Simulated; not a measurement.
# How much do the gradients of CaPH₃O₄ depend on the method?

Cell: a computed structure from the Materials Project (it need not be an observed phase).

Space group P2_1/c (No. 14); a = 7.7488, b = 6.7929, c = 7.9794 Å, β = 110.12°.

```
site  Wyckoff  site symmetry       x       y       z
  Ca       4e              1  0.3898  0.8716  0.6481
  H5       4e              1  0.1871  0.9457  0.2777
  H9       4e              1  0.0035  0.9189  0.3207
 H13       4e              1  0.1141  0.2263  0.9908
   P       4e              1  0.7242  0.8663  0.0110
 O21       4e              1  0.1392  0.9048  0.3725
 O22       4e              1  0.5672  0.7895  0.4582
 O25       4e              1  0.6756  0.4756  0.3615
 O29       4e              1  0.7655  0.5523  0.6996
```

One atom of each set is listed.

First run. The numbers come from a DFT calculation (PBE, plane waves and PAW, scalar-relativistic, 420 eV cutoff, Γ-centred 3×4×3 k-points, Fermi–Dirac smearing 0.02 eV).

```csv
site,V_zz (10²¹ V/m²),η
Ca,-1.96,0.44
H5,3.25,0.14
H9,3.14,0.14
H13,1.70,0.02
P,-1.89,0.82
O21,-13.95,0.74
O22,7.85,0.08
O25,7.69,0.12
O29,7.81,0.29
```

Second run. The same atoms and settings, except that the functional is r2SCAN and the cutoff is 500 eV.

Q: What does the second run give?

A: 

```json
{"site": "Ca", "V_zz": "-2.01", "η": "0.40", "change of V_zz": "-0.05"}
{"site": "H5", "V_zz": "3.15", "η": "0.15", "change of V_zz": "-0.10"}
{"site": "H9", "V_zz": "3.03", "η": "0.15", "change of V_zz": "-0.11"}
{"site": "H13", "V_zz": "1.66", "η": "0.02", "change of V_zz": "-0.04"}
{"site": "P", "V_zz": "-1.77", "η": "0.97", "change of V_zz": "+0.12"}
{"site": "O21", "V_zz": "-14.26", "η": "0.74", "change of V_zz": "-0.31"}
{"site": "O22", "V_zz": "8.08", "η": "0.09", "change of V_zz": "+0.23"}
{"site": "O25", "V_zz": "7.86", "η": "0.13", "change of V_zz": "+0.17"}
{"site": "O29", "V_zz": "7.98", "η": "0.27", "change of V_zz": "+0.17"}
```

The largest change of V_zz is on O21, from -13.95 to -14.26. In per cent, |V_zz| changes by +3 on Ca, -3 to -2 on H, -6 on P, +2 to +3 on O (all sites that start above 0.5).

The lattice is static: at room temperature water may turn and average the couplings of its hydrogen.
For the second run: The largest force is 0.6 eV/Å, so the atoms aren't at the calculated equilibrium and relaxing them would move these values.

Cost: of two timed runs behind this (inputs of 36 atoms), the shorter took 92 s of wall time and the longer 3 min, on one thread of Arm Neoverse V1. Launch command: `dft run input.yaml --threads 1 --pin off --max-ram 2560MiB --backend cpu --events-out ev --progress --plain --runs-dir out`. The hosts were shared, so the times are rough. The program was a development build.
